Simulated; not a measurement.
The system is Ta2O5.

```
Ta O
1.0
     4.41862   -3.32676    0.00000
     4.41862    3.32676    0.00000
    -4.17589    0.00000    4.45973
Ta O
2 5
Cartesian
  3.2268 -0.0887 3.9286
  1.4345 -0.0887 0.5311
  2.1661 1.6166 0.1387
  -0.3065 -0.0836 1.2206
  4.9678 -0.0836 3.2392
  2.4953 1.6166 4.3210
  2.3307 -0.2870 2.2299
```

The cell comes from a database or a generator and needn't be the stable form of this composition.

```yaml
Program: an electronic-structure code
Task: relaxation of cell and atoms
Functional: r2SCAN
Potentials_or_basis: built-in PAW
Cutoff: "500 eV (not typed: the program's choice for these potentials)"
k_mesh: 6 × 6 × 6
Occupations: fermi-dirac, width 0.05 eV
Spin: no spin polarisation
Hubbard_terms: Ta d U = 6.2 eV
```

At the start: volume 18.73 Å³/atom.

Question: How do energy, volume and symmetry change on relaxing?

Answer: It ends after 7 steps and the volume is 18.17 Å³/atom (-3.0 %); space group C2/m (No. 12, to 0.05 Å).

Step by step:
| step | energy change (eV) | largest force (eV/Å) | volume (Å³) |
| --- | --- | --- | --- |
| 1 | 0.0000 | 0.5344 | 131.11 |
| 2 | -0.0028 | 0.5649 | 130.84 |
| 3 | -0.0267 | 0.0967 | 129.88 |
| 4 | -0.0502 | 0.0753 | 127.97 |
| 5 | -0.0516 | 0.0420 | 127.21 |
| 6 | -0.0517 | 0.0105 | 127.19 |
| 7 | -0.0499 | 0.0104 | 127.19 |

Final structure:
```
Ta O
1.0
     4.32020   -3.37863    0.12473
     4.32020    3.37863    0.12473
    -3.95699    0.00000    4.24276
Ta O
2 5
Direct
  0.79579 0.76466 0.88111
  0.23534 0.20421 0.11889
  0.01565 0.48451 0.00010
  0.10611 0.07505 0.27793
  0.92495 0.89389 0.72207
  0.51549 0.98435 0.99990
  0.51568 0.48432 0.50000
```

Caveat: the plane-wave basis is chosen anew once the cell has moved, so the energies of steps on either side of that aren't comparable; the PAW data sets come from PBE, with cores solved anew for the run's functional, which leaves a small shift of forces and pressure.

Run time: the r2SCAN+U cell relaxation behind this (7 atoms in its input) took 2.1 min of wall time on 4 threads of Arm Neoverse V1, with a peak memory of 1.2 GiB. The command was `dft run input.yaml --threads 4 --pin off --max-ram 11264MiB --backend cpu --events-out ev --progress --plain --runs-dir out`. The host was shared, so the time is rough. The program was a development build.
